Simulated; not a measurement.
# TaRu: pressure against volume, part 2 of 2

How stiff is TaRu, and at what volume does the pressure vanish? The cell is scaled evenly, atoms carried along, and solved with LAPW, PAW and all-electron datasets made for the crystal.

DFT r²SCAN; a Materials Project cell. «Crystal datasets» are all-electron PAW datasets made for this crystal.

## Step 10: Volume × 1.06, PAW

Contents of input.yaml:

```yaml
crystal:
  lattice:
    - [3.1006042555, 0.0, 0.0]
    - [0.0, 3.1006042555, 0.0]
    - [0.0, 0.0, 3.4767113762]
  atoms:
    - { symbol: Ta, position: [0.5, 0.5, 0.5] }
    - { symbol: Ru, position: [0.0, 0.0, 0.0] }
kpoints:
  mp_grid: { grid: [11, 11, 10] }
scf:
  occupations: { method: fermi_dirac, width: 0.05 }
hamiltonian:
  xc: r2scan
  pseudopotentials: { kind: paw }
output:
  forces: true
  stress: true
  eigenvalues: true
  efg: { contact_densities: true }
```

Launch:

```console
> dft run input.yaml --threads 1 --pin off --max-ram 2048MiB --backend cpu --events-out ev --progress --plain --runs-dir out
```

The program printed (excerpt; [...] marks lines left out):

```text
Ru, Ta: output.efg is read without spin–orbit coupling, which moves field gradients at and beside such atoms by some per cent and up to a factor of two; PAW files take it under magnetization.noncollinear and magnetization.spin_orbit
[...]
Pseudopotentials: kind: paw
Pseudopotential: Ta, paw, valence charge 13, recommended cutoff 500 eV (meta_gga)
Pseudopotential: Ru, paw, valence charge 16, recommended cutoff 500 eV (meta_gga)
Functional definition: r2SCAN
[...]
Crystal: 2 atoms, lattice volume = 33.424 Å³
Basis set: ecut = 500 eV, 821 PW (Γ), exchange–correlation on 96×96×108 points (64 copies of the dense FFT grid, shifted against one another)
Bands: 19, of which v1, the nominal top of the filled ones, is band 15 counted from 1 (14 counted from 0)
Symmetry: 16 space group operations
Space group: P4/mmm (ITA 123), of the structure as read, at distance tolerance 3.2e-5 Å
[...]
  atom   2  Ru    -0.00000000     0.00000000     0.00000000
[...]
--- Stress (GPa, compression-positive) ---
      -14.385004      -0.000000       0.000000
       -0.000000     -14.385004      -0.000000
        0.000000      -0.000000     -14.068487
  P = ⅓ Tr σ = -14.2795 GPa (-142.795 kbar)
--- PAW observables at the nuclei: V_zz in 10²¹ V/m², potentials from the cell's mean, atoms counted from 1 ---
  atom   1  Ta V_zz =    +2.583695   η = 0.0000   by run symmetry: allowed
            electrostatic potential = -14499.409242 V   contact ρ = 8150785.743627 e/Å³
  atom   2  Ru V_zz =    +1.114505   η = 0.0000   by run symmetry: allowed
            electrostatic potential = -6803.575554 V   contact ρ = 718994.952958 e/Å³
--- Band table (eV; the first three rows and the last of 126) ---
  k-point 0: bands = ["-55.0684", "-50.5059", "-24.2546", "-24.2361", "-24.2361", "-16.2423", "-16.1061", "-16.1061", "11.1775", "14.3480", "14.5852", "17.6658", "17.6658", "18.5237", "20.4579", "21.8549", "24.1965", "24.2362", "24.2362"]
[...]
```

Wall time 9.3 s (1 thread, shared host).

Result: pressure -14.28 GPa; no gap; Vzz Ta1 2.58 (η = 0.00), Ru2 1.11 (η = 0.00) (10²¹ V/m²).

## Step 11: Volume × 1.06, crystal datasets

input.yaml, as its differences from that of step 10:

```diff
@@ -14,3 +14,3 @@
   xc: r2scan
-  pseudopotentials: { kind: paw }
+  pseudopotentials: { kind: all_electron, datasets: crystal }
 output:
```

Launch:

```console
> dft run input.yaml --threads 1 --pin off --max-ram 2048MiB --backend cpu --events-out ev --progress --plain --runs-dir out
```

The program printed (excerpt; [...] marks lines left out):

```text
[...]
band count auto-derived: 28 (N_el = 43.0; filled up to band 22; 26 by the electrons, moments and atoms)
Ru, Ta: output.efg is read without spin–orbit coupling, which moves field gradients at and beside such atoms by some per cent and up to a factor of two; PAW files take it under magnetization.noncollinear and magnetization.spin_orbit
[...]
Pseudopotentials: kind: all_electron
Pseudopotential: Ta, paw, valence charge 27, recommended cutoff 420 eV (normal), Koelling and Harmon's equation, gaussian nucleus
Pseudopotential: Ru, paw, valence charge 16, recommended cutoff 420 eV (normal), Koelling and Harmon's equation, gaussian nucleus
Functional definition: r2SCAN
[...]
Crystal: 2 atoms, lattice volume = 33.424 Å³
Basis set: ecut = 420 eV, 659 PW (Γ), exchange–correlation on 90×90×96 points (27 copies of the dense FFT grid, shifted against one another)
[...]
Fermi energy:    24.208737 eV
[...]
  The terms above E_closure are by the made datasets' own strengths, without shells solved beside the bands.
--- Forces (eV/Å), atoms counted from 1 ---
  atom   1  Ta    -0.00000000    -0.00000000     0.00000000
  atom   2  Ru    -0.00000000     0.00000000     0.00000000
[...]
--- Stress (GPa, compression-positive) ---
      -14.215832      -0.000000       0.000000
       -0.000000     -14.215832      -0.000000
        0.000000      -0.000000     -13.858501
  P = ⅓ Tr σ = -14.0967 GPa (-140.967 kbar)
--- PAW observables at the nuclei: V_zz in 10²¹ V/m², potentials from the cell's mean, atoms counted from 1 ---
  atom   1  Ta V_zz =    +2.400670   η = 0.0000   by run symmetry: allowed
            electrostatic potential = -14499.532405 V   contact ρ = 8134412.963704 e/Å³
  atom   2  Ru V_zz =    +1.356076   η = 0.0000   by run symmetry: allowed
            electrostatic potential = -6804.384124 V   contact ρ = 718375.275288 e/Å³
--- Band table (eV; the first three rows and the last of 126) ---
[... band rows left out ...]
[...]
```

Run time: 52 s. Hardware: 1 thread, shared host.

Result: pressure -14.10 GPa; no gap; Vzz Ta1 2.40 (η = 0.00), Ru2 1.36 (η = 0.00) (10²¹ V/m²).

## Step 12: Fits

The rows at scale 1 come from earlier runs of the unscaled cell with the same settings.

```
          method  volume (Å³/atom)  F above the lowest (meV/atom)  pressure (GPa)  Vzz Ta1 (10²¹ V/m²)  Vzz Ru2 (10²¹ V/m²)
            LAPW            14.828                           49.7           18.21                    –                    –
            LAPW            15.293                           11.5            8.33                    –                    –
            LAPW            15.766                            0.0           -0.33                    –                    –
            LAPW            16.239                           12.2           -7.76                    –                    –
            LAPW            16.712                           44.7          -14.11                    –                    –
             PAW            14.828                           49.1           18.15                 1.58                 3.96
             PAW            15.293                           11.1            8.23                 2.16                 3.10
             PAW            15.766                            0.0           -0.47                 2.40                 2.34
             PAW            16.239                           12.7           -7.92                 2.50                 1.69
             PAW            16.712                           45.7          -14.28                 2.58                 1.11
crystal datasets            14.828                              –           18.20                 1.45                 4.28
crystal datasets            15.766                              –           -0.33                 2.24                 2.63
crystal datasets            16.712                              –          -14.10                 2.40                 1.36
```

## Step 13: What came out

The summary covers parts 1 to 2.

| quantity | value |
| --- | --- |
| equilibrium volume (LAPW) | 15.747 Å³/atom |
| bulk modulus (LAPW) | 268 GPa |
| its pressure derivative (LAPW) | 4.1 |
| equilibrium volume (PAW) | 15.739 Å³/atom |
| bulk modulus (PAW) | 269 GPa |
| its pressure derivative (PAW) | 4.1 |

**Reading.** A third-order Birch-Murnaghan fit to the LAPW pressures puts zero pressure at 15.75 Å³/atom, -0.1 % from the given cell, with a bulk modulus of 268 GPa. Shape and positions are held, so a fully relaxed modulus can be lower. PAW's volume lies -0.05 % and its modulus +0.6 % from LAPW's. No thermal or zero-point expansion is included. Spin-orbit coupling is left out, though the cell holds Ta; in elements this heavy it can shift bands and gaps by tenths of an eV.
